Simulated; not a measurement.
## Property card for BiTe

All numbers below come from DFT PBEsol, scalar-relativistic, plane waves, PAW.

Plane waves to 420 eV, a k mesh through Γ of 12×12×12 on the computed 2-atom cell and Gaussian smearing (0.10 eV); no spin polarisation.

The structure is relaxed at this level of theory with its symmetry kept. Whether it is the stable form of this composition wasn't checked.

```cif
data_structure
_symmetry_space_group_name_H-M 'P 1'
_symmetry_Int_Tables_number 1
_cell_length_a 4.5215
_cell_length_b 4.5215
_cell_length_c 4.5215
_cell_angle_alpha 60.000
_cell_angle_beta 60.000
_cell_angle_gamma 60.000
_cell_volume 65.36
loop_
_atom_site_label
_atom_site_type_symbol
_atom_site_fract_x
_atom_site_fract_y
_atom_site_fract_z
_atom_site_occupancy
Bi1 Bi 0.00000 0.00000 0.00000 1
Te1 Te 0.50000 0.50000 0.50000 1
```

| Property | Result |
| --- | --- |
| Space group | Fm-3m (No. 225) |
| Volume per atom | 220.5 bohr³ |
| Formation energy from the elements' standard states (uncorrected) | -0.081 eV/atom |
| Kohn–Sham band gap | none (metal) |
| Density of states at the Fermi level | 1.49 states/eV per cell |
| Löwdin character within 0.5 eV of the Fermi level | Bi 6p 74 %, Te 5p 17 % |
| Bulk modulus | 54 GPa |
| Its pressure derivative | 4.7 |
| Bader charges (e) | Bi (1 in the cell) 0.39, Te (1 in the cell) -0.39 |

Spin-orbit coupling is left out, which matters for the bands of heavy elements.

Timing: 8 of the runs behind this (inputs of 2 to 3 atoms) took 2.4 to 17 s of wall time each (median 3.2 s), on 1 to 4 threads of Arm Neoverse V1 or Intel Xeon 6975P-C (Granite Rapids), where recorded. Among them: PBEsol single point (5 runs), 2.4 to 15 s each on one thread; PBEsol cell relaxation, 17 s on 2 threads. The times give a sense of scale, and aren't a controlled comparison. Some hosts were shared with other jobs. The program was a development build.
